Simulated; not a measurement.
## Barrier of one jump, C in Si2Mo

Method: DFT PBE, scalar-relativistic, plane waves, PAW. Run with 420 eV cutoff, 4×4×3 k-mesh, shifted by half a step, Gaussian smearing of 0.10 eV, no spin polarisation.

In a supercell of 24 host sites, interstitial C hops to an equivalent place, moving 1.21 Å between the relaxed ends. Climbing-image nudged elastic band at fixed cell with images 0 (start) to 4 (end), the path measured over all atoms, converged to 0.05 eV/Å; the order of the saddle wasn't checked, and the small cell leaves errors of about a tenth of an eV.

Start:

```
CELL_PARAMETERS angstrom
0.00000 6.43369 0.00000
-6.43369 0.00000 0.00000
0.00000 0.00000 7.87302
ATOMIC_POSITIONS crystal
Si 0.00065 0.48913 0.34116
Si 0.00065 0.01082 0.34120
Si 0.24416 0.75002 0.83851
Si 0.50267 0.49381 0.33827
Si 0.25754 0.25004 0.82875
Si 0.50269 0.00618 0.33831
Si 0.74978 0.74999 0.82868
Si 0.74323 0.25002 0.82518
Si 0.99918 0.50034 0.66615
Si 0.99919 0.99971 0.66615
Si 0.28721 0.75005 0.18147
Si 0.49997 0.50314 0.66427
Si 0.25424 0.25000 0.16754
Si 0.49996 0.99684 0.66430
Si 0.74591 0.75000 0.16461
Si 0.74188 0.25001 0.16856
Mo 0.25515 0.25000 0.50239
Mo 0.25003 0.74999 0.49939
Mo 0.50233 0.50096 0.99980
Mo 0.74645 0.24999 0.50019
Mo 0.50236 0.99903 0.99981
Mo 0.75189 0.74999 0.49339
Mo 0.99482 0.46831 0.99311
Mo 0.99482 0.03168 0.99311
C 0.03348 0.75004 0.07670
```

Atom 25 jumps to (-4.826, 0.215, -0.604) Å.

Task: Give the energy along the band and the structure at its top.

Result:
| image | path (Å) | E − E(0) (eV) | C x (Å) | C y (Å) | C z (Å) | force on C (eV/Å) |
| --- | --- | --- | --- | --- | --- | --- |
| 0 | 0.00 | 0.000 | -4.826 | 0.215 | 0.604 | 0.01 |
| 1 | 0.36 | 0.138 | -4.825 | 0.070 | 0.342 | 0.50 |
| 2 | 0.72 | 0.254 | -4.825 | 0.040 | 0.000 | 0.01 |
| 3 | 1.08 | 0.138 | -4.825 | 0.070 | -0.342 | 0.50 |
| 4 | 1.44 | 0.000 | -4.826 | 0.215 | -0.604 | 0.01 |

Barrier 0.25 eV. Image 2:
```
CELL_PARAMETERS angstrom
0.00000 6.43369 0.00000
-6.43369 0.00000 0.00000
0.00000 0.00000 7.87302
ATOMIC_POSITIONS crystal
Si 0.00205 0.49301 0.33709
Si 0.00205 0.00700 0.33709
Si 0.26091 0.75000 0.83175
Si 0.50225 0.49983 0.33695
Si 0.26274 0.25000 0.82857
Si 0.50225 0.00018 0.33695
Si 0.74508 0.75000 0.83190
Si 0.74142 0.25000 0.82820
Si 0.00205 0.49301 0.66291
Si 0.00205 0.00700 0.66291
Si 0.26091 0.75000 0.16825
Si 0.50225 0.49983 0.66305
Si 0.26274 0.25000 0.17143
Si 0.50225 0.00018 0.66305
Si 0.74508 0.75000 0.16810
Si 0.74142 0.25000 0.17180
Mo 0.25597 0.25000 0.50000
Mo 0.24881 0.75001 0.50000
Mo 0.50278 0.50100 0.00000
Mo 0.74864 0.25001 0.50000
Mo 0.50278 0.99901 0.00000
Mo 0.75452 0.75000 0.50000
Mo 0.00155 0.46198 0.00000
Mo 0.00155 0.03803 0.00000
C 0.00617 0.75001 0.00000
```

Cost: 1 run of about 37 core-minutes, on Arm Neoverse V2 (shared hosts).